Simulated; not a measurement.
Runs of the program on ZnNi. The structure is tetragonal, space group P4/mmm (No. 123). Conventional cell: a = 2.754 Å, b = 2.754 Å, c = 3.214 Å, α = 90.00°, β = 90.00°, γ = 90.00°. Around Zn (site symmetry 4/mmm) lie 8 Ni at 2.52 Å and 4 Zn at 2.75 Å. Ni (site symmetry 4/mmm) has 8 Zn at 2.52 Å and 4 Ni at 2.75 Å as nearest neighbours.

| level | pressure (GPa) | moment (μB) | relaxed volume (Å³/atom) |
| --- | --- | --- | --- |
| LDA | 0.0 | 0.00 | 11.04 |
| RPBE | 0.0 | 0.00 | (b) |
| BLYP | 0.0 | 0.00 | 12.76 |
| revPBE | 0.0 | 0.00 | 12.36 |
| PBEsol | 0.0 | 0.00 | (a) |

Alike in all rows: task relaxation of cell and atoms; potentials or basis all-electron LAPW, scalar-relativistic; spin collinear, ferromagnetic start; cell relaxed; k mesh 7 × 7 × 6; smearing fermi-dirac 0.05 eV; basis error allowed 0.001 eV/atom.

Task: Fill in the values left out.

Result: (a) 11.47; (b) 12.48.

Caveats: the k mesh is thin for a metal, which can move the energy by tens of meV per atom; the starting moments weren't kept.

Runs at the PBE level aren't shown here.

Timing: 5 timed runs behind this (inputs of 2 atoms) took 60 to 68 s of wall time each (median 60 s), on 2 threads of Arm Neoverse V1. For example: revPBE cell relaxation, 60 s; BLYP cell relaxation, 68 s. This isn't a like-for-like benchmark. The hosts were shared with other jobs. The program was a development build.
